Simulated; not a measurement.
ZnF2:

```xyz
6
Lattice="4.7048 0.0000 0.0000 0.0000 4.7048 0.0000 0.0000 0.0000 3.1338" Properties=species:S:1:pos:R:3 pbc="T T T"
Zn    2.3524    2.3524    1.5669
Zn    0.0000    0.0000    0.0000
F     3.7751    0.9297    1.5669
F     3.2821    3.2821    0.0000
F     0.9297    3.7751    1.5669
F     1.4227    1.4227    0.0000
```

Base run:

```yaml
Program: an electronic-structure code
Functional: LDA
Potentials_or_basis: all-electron LAPW, scalar-relativistic
Cutoff: 390 eV
Density_cutoff: 1559 eV
Basis_error_allowed: 0.002 eV/atom
k_mesh: 6 × 6 × 9
Occupations: fermi-dirac, width 0.05 eV
Spin: no spin polarisation
```

Its results: band gap on the k mesh 3.35 eV, direct; pressure -5.8 GPa; largest force 0.115 eV/Å.

Task: After a change of settings the same cell gave: band gap on the k mesh 4.28 eV, direct; pressure -0.5 GPa; largest force 0.051 eV/Å. Which change was it?
A. functional from LDA to PBEsol
B. functional from LDA to PBEsol; basis error allowed from 0.002 eV/atom to 0.001 eV/atom
C. functional from LDA to r2SCAN
D. functional from LDA to PBE

Result: C.

r2SCAN gives the wider gap, since meta-GGAs in the generalised Kohn-Sham scheme recover part of the derivative discontinuity.

Not every run made on this cell is shown here.

Wall-clock times with 6 atoms in the input: PBEsol single point, 25 s; LDA band structure, 29 s; PBEsol band structure, 30 s; PBE band structure, 30 s; r2SCAN band structure, 34 s. They ran on 4 threads of Arm Neoverse V1 or Intel Xeon Platinum 8375C (Ice Lake). This isn't a like-for-like benchmark. The hosts were shared, and the program was a development build.
